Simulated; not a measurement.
# An input for WO3

```yaml
crystal:
  lattice:
    - [5.3031, 0.0, 0.0]
    - [0.0, 5.3031, 0.0]
    - [0.0, 0.0, 3.9348]
  atoms:
    - { symbol: W, position: [0.5, 0.0, 0.9318971294] }
    - { symbol: W, position: [0.0, 0.5, 0.0681028706] }
    - { symbol: O, position: [0.25, 0.75, 0.0] }
    - { symbol: O, position: [0.75, 0.75, 0.0] }
    - { symbol: O, position: [0.75, 0.25, 0.0] }
    - { symbol: O, position: [0.25, 0.25, 0.0] }
    - { symbol: O, position: [0.5, 0.0, 0.4858750976] }
    - { symbol: O, position: [0.0, 0.5, 0.5141249024] }
kpoints:
  mp_grid: { grid: [4, 4, 5] }
scf:
  occupations: { method: fermi_dirac, width: 0.3 }
  n_extra_bands: 0
  max_iter: 100
hamiltonian:
  xc: pbe
  pseudopotentials: { kind: paw, frozen_core: stored }
output:
  forces: true
  stress: true
  populations: true
  efg: { quadrupole_moments_barn: { O: -0.02558 } }
```

```sh
dft run input.yaml --threads 1 --pin off --max-ram 3072MiB --backend cpu --events-out ev --progress --plain --runs-dir out
```

Q: Does this calculation finish, and if not, why?

A: The program refused the input. The input holds no extra empty bands under a smearing of 0.3 eV. The program says:

```
Error: inconsistent input (scf.n_extra_bands, scf.occupations.method): n_bands = 32 leaves no empty band above the 32 bands per channel that the deck's 64 electrons occupy, and the occupations search for the Fermi level (a smearing at a finite width, or tetrahedra): a level found among occupied bands alone can fill a metal as an insulator; raise scf.n_extra_bands until at least 33 bands are solved (omitted, it auto-derives to 43) (see scf.n_extra_bands in the input reference)
```

Against a sound input the change was `scf.n_extra_bands`: not typed → 0; `scf.occupations`: {method: fermi_dirac, width: 0.02} → {method: fermi_dirac, width: 0.3}; `scf.max_iter`: not typed → 100.

With the sound settings the run converges and gives V_zz (10²¹ V/m²) W 18.41 (η 0.00), O3 4.92 (η 0.30), O7 1.81 (η 0.00); a site carries the number of its first atom in the input. These hold for the positions as typed, which a relaxation reached. At this cell the PBE pressure is 6 GPa, so with PBE the cell would grow if it were relaxed. Without spin–orbit coupling the gradients at and beside W can be off by some per cent, at some sites by more.
